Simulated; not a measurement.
**InSb: eigenvalues along the path**

```yaml
crystal:
  lattice:
    - [2.91900, 0.00000, 0.00000]
    - [0.00000, 5.61800, 0.00000]
    - [0.00000, 0.00000, 3.06600]
  atoms:
    - { symbol: In, position: [0.00000, 0.00000, 0.00000] }
    - { symbol: Sb, position: [0.00000, 0.50000, 0.75000] }
```

Atom numbers follow the list: In1, Sb2.

The geometry is COD entry 1540804, unchecked; take it as a test cell. Its inner coordinates are ideal values, not refined ones.

Spin–orbit coupling is left out, though it moves levels of the heavy atoms by tenths of an eV or more.

All numbers below come from DFT, PBE, all-electron LAPW, scalar-relativistic.

Settings: a Γ-centred 12×7×12 k mesh, Fermi–Dirac smearing of 0.05 eV, basis error target 1 meV/atom, no spin polarisation.

Path points, in fractions of the reciprocal vectors: Γ (0.000, 0.000, 0.000), X (0.500, 0.000, 0.000), S (0.500, 0.500, 0.000), Y (0.000, 0.500, 0.000), Z (0.000, 0.000, 0.500), U (0.500, 0.000, 0.500), R (0.500, 0.500, 0.500), T (0.000, 0.500, 0.500). Levels in eV from the Fermi level; bands 14 to 25, counted from the lowest band of the run. The gap is zero.

```
# k(1/Å) point b14 b15 b16 b17 b18 b19 b20 b21 b22 b23 b24 b25
0.000 Γ -15.14 -14.93 -14.49 -14.40 -14.29 -12.53 -6.76 -5.37 3.65 4.97 6.39 7.15
0.135 - -15.11 -14.93 -14.49 -14.41 -14.30 -12.46 -6.69 -5.29 3.72 4.04 6.48 7.23
0.269 - -15.04 -14.90 -14.48 -14.45 -14.33 -12.26 -6.49 -5.08 2.32 3.93 6.68 7.45
0.404 - -14.97 -14.84 -14.51 -14.48 -14.38 -11.91 -6.15 -4.74 0.51 4.27 5.99 7.12
0.538 - -14.93 -14.72 -14.59 -14.47 -14.44 -11.43 -5.66 -4.29 -1.24 4.19 4.72 6.43
0.673 - -14.90 -14.65 -14.59 -14.49 -14.46 -10.82 -5.01 -3.77 -2.85 2.47 5.12 5.24
0.807 - -14.88 -14.71 -14.54 -14.47 -14.46 -10.13 -4.36 -4.13 -3.24 0.86 4.01 5.78
0.942 - -14.87 -14.75 -14.57 -14.45 -14.40 -9.45 -5.43 -3.24 -2.80 -0.59 3.22 6.21
1.076 X -14.87 -14.76 -14.58 -14.45 -14.37 -9.11 -5.91 -2.63 -2.45 -1.54 2.93 6.39
1.146 - -14.87 -14.76 -14.58 -14.45 -14.37 -9.11 -5.90 -3.10 -1.91 -1.60 3.03 6.39
1.216 - -14.87 -14.76 -14.58 -14.45 -14.36 -9.10 -5.86 -3.60 -1.76 -1.25 3.30 6.37
1.286 - -14.87 -14.77 -14.58 -14.45 -14.36 -9.09 -5.80 -4.04 -1.98 -0.53 3.71 6.36
1.356 - -14.86 -14.77 -14.58 -14.45 -14.35 -9.07 -5.72 -4.40 -2.23 0.23 4.23 6.32
1.426 - -14.86 -14.77 -14.58 -14.45 -14.35 -9.05 -5.63 -4.70 -2.47 1.03 4.83 6.24
1.496 - -14.86 -14.77 -14.58 -14.45 -14.34 -9.04 -5.55 -4.91 -2.66 1.86 5.49 5.68
1.566 - -14.86 -14.77 -14.58 -14.45 -14.34 -9.03 -5.49 -5.04 -2.80 2.69 4.81 6.17
1.635 S -14.86 -14.77 -14.58 -14.45 -14.34 -9.03 -5.47 -5.09 -2.84 3.23 4.26 6.36
1.770 - -14.86 -14.76 -14.57 -14.45 -14.37 -9.32 -5.57 -5.02 -2.23 2.97 3.96 6.18
1.905 - -14.87 -14.72 -14.54 -14.46 -14.44 -9.95 -6.39 -3.94 -1.03 2.46 3.32 5.75
2.039 - -14.89 -14.67 -14.55 -14.49 -14.46 -10.61 -7.17 -2.55 0.20 2.13 2.65 5.23
2.174 - -14.92 -14.68 -14.60 -14.47 -14.44 -11.20 -7.83 -0.96 0.63 2.04 2.82 4.71
2.308 - -14.97 -14.79 -14.52 -14.48 -14.38 -11.67 -8.34 0.39 0.70 1.61 4.26 4.39
2.443 - -15.04 -14.84 -14.49 -14.46 -14.33 -12.01 -8.70 0.12 1.07 2.68 3.92 6.19
2.577 - -15.11 -14.87 -14.49 -14.41 -14.30 -12.22 -8.91 -0.05 0.87 3.71 4.37 7.41
2.712 Y -15.13 -14.87 -14.49 -14.40 -14.29 -12.29 -8.98 -0.11 0.80 3.64 5.32 7.33
2.782 - -15.13 -14.87 -14.49 -14.40 -14.29 -12.30 -8.93 -0.68 1.38 3.64 5.30 7.22
2.852 - -15.13 -14.88 -14.49 -14.40 -14.29 -12.33 -8.77 -1.50 2.29 3.66 5.26 7.04
2.921 - -15.13 -14.89 -14.49 -14.40 -14.29 -12.38 -8.53 -2.33 3.19 3.71 5.20 6.86
2.991 - -15.14 -14.90 -14.49 -14.40 -14.29 -12.42 -8.20 -3.12 3.59 4.29 5.13 6.71
3.061 - -15.14 -14.91 -14.49 -14.40 -14.29 -12.47 -7.81 -3.86 3.62 5.06 5.21 6.60
3.131 - -15.14 -14.92 -14.49 -14.40 -14.29 -12.50 -7.38 -4.54 3.64 5.01 6.06 6.54
3.201 - -15.14 -14.93 -14.49 -14.40 -14.29 -12.52 -6.97 -5.10 3.64 4.98 6.39 6.87
3.271 Γ -15.14 -14.93 -14.49 -14.40 -14.29 -12.53 -6.76 -5.37 3.65 4.97 6.39 7.15
3.399 - -15.13 -14.92 -14.50 -14.40 -14.30 -12.47 -6.70 -5.30 2.75 5.03 6.85 7.12
3.527 - -15.10 -14.88 -14.53 -14.39 -14.32 -12.29 -6.53 -5.10 1.17 5.22 6.27 6.87
3.655 - -15.08 -14.81 -14.58 -14.39 -14.35 -11.99 -6.24 -4.77 -0.44 4.79 5.52 6.06
3.783 - -15.05 -14.72 -14.63 -14.39 -14.38 -11.58 -5.84 -4.34 -1.96 3.20 4.89 5.91
3.911 - -15.03 -14.68 -14.63 -14.41 -14.38 -11.07 -5.38 -3.83 -3.27 1.67 3.71 6.37
4.039 - -15.02 -14.72 -14.55 -14.44 -14.38 -10.50 -5.29 -3.88 -3.29 0.25 2.68 6.83
4.167 - -15.01 -14.75 -14.50 -14.46 -14.38 -9.98 -5.89 -3.40 -2.83 -0.98 1.91 7.19
4.296 Z -15.00 -14.76 -14.48 -14.47 -14.38 -9.74 -6.21 -2.87 -2.64 -1.71 1.62 7.33
4.430 - -14.97 -14.76 -14.48 -14.47 -14.39 -9.68 -6.14 -2.81 -2.57 -1.63 1.68 6.52
4.565 - -14.89 -14.75 -14.53 -14.46 -14.43 -9.47 -5.95 -2.62 -2.36 -1.40 1.88 4.87
4.699 - -14.77 -14.74 -14.60 -14.49 -14.42 -9.13 -5.62 -2.31 -2.03 -1.03 2.20 3.07
4.834 - -14.73 -14.68 -14.66 -14.55 -14.37 -8.66 -5.18 -1.86 -1.59 -0.56 1.32 2.64
4.968 - -14.76 -14.72 -14.62 -14.57 -14.27 -8.05 -4.64 -1.30 -1.08 -0.50 0.19 3.20
5.103 - -14.82 -14.71 -14.67 -14.53 -14.16 -7.33 -4.07 -1.90 -0.65 -0.56 0.70 2.79
5.237 - -14.87 -14.71 -14.70 -14.51 -14.08 -6.58 -3.56 -3.10 -0.14 -0.04 1.21 1.99
5.372 U -14.88 -14.72 -14.70 -14.50 -14.05 -6.17 -3.67 -3.35 0.02 0.22 1.42 1.78
5.442 - -14.88 -14.72 -14.70 -14.50 -14.05 -6.16 -3.66 -3.34 -0.14 0.21 1.44 1.91
5.512 - -14.88 -14.72 -14.70 -14.50 -14.05 -6.15 -3.64 -3.31 -0.49 0.18 1.28 2.35
5.582 - -14.88 -14.72 -14.70 -14.49 -14.05 -6.13 -3.60 -3.27 -0.85 0.14 1.02 2.87
5.651 - -14.88 -14.72 -14.70 -14.49 -14.05 -6.10 -3.56 -3.21 -1.18 0.08 0.74 2.75
5.721 - -14.88 -14.72 -14.70 -14.49 -14.05 -6.07 -3.52 -3.15 -1.45 0.02 0.49 2.67
5.791 - -14.88 -14.72 -14.70 -14.48 -14.05 -6.05 -3.48 -3.09 -1.66 -0.04 0.28 2.61
5.861 - -14.88 -14.72 -14.70 -14.48 -14.05 -6.03 -3.46 -3.05 -1.78 -0.08 0.15 2.59
5.931 R -14.88 -14.72 -14.70 -14.48 -14.05 -6.03 -3.45 -3.04 -1.83 -0.09 0.10 2.58
6.066 - -14.87 -14.71 -14.70 -14.49 -14.08 -6.42 -3.23 -2.86 -2.28 -0.52 0.90 2.87
6.200 - -14.82 -14.71 -14.68 -14.51 -14.16 -7.16 -3.63 -3.06 -1.68 -1.09 2.10 3.65
6.335 - -14.76 -14.72 -14.62 -14.55 -14.27 -7.87 -4.14 -3.80 -1.70 -0.21 3.17 4.74
6.469 - -14.74 -14.68 -14.64 -14.56 -14.36 -8.47 -4.63 -4.41 -2.28 1.43 3.37 5.15
6.604 - -14.76 -14.75 -14.60 -14.49 -14.40 -8.95 -5.05 -4.88 -2.76 3.08 3.12 4.72
6.738 - -14.88 -14.77 -14.53 -14.43 -14.43 -9.29 -5.37 -5.22 -3.12 2.80 4.04 5.20
6.873 - -14.97 -14.77 -14.48 -14.44 -14.39 -9.49 -5.57 -5.42 -3.34 2.60 3.91 6.70
7.007 T -15.00 -14.78 -14.47 -14.44 -14.38 -9.56 -5.63 -5.48 -3.42 2.54 3.84 6.81
```

Time and hardware: the run behind this (2 atoms in its input) took 1.7 min (wall time) on one thread (processor not recorded). The program was a development build.
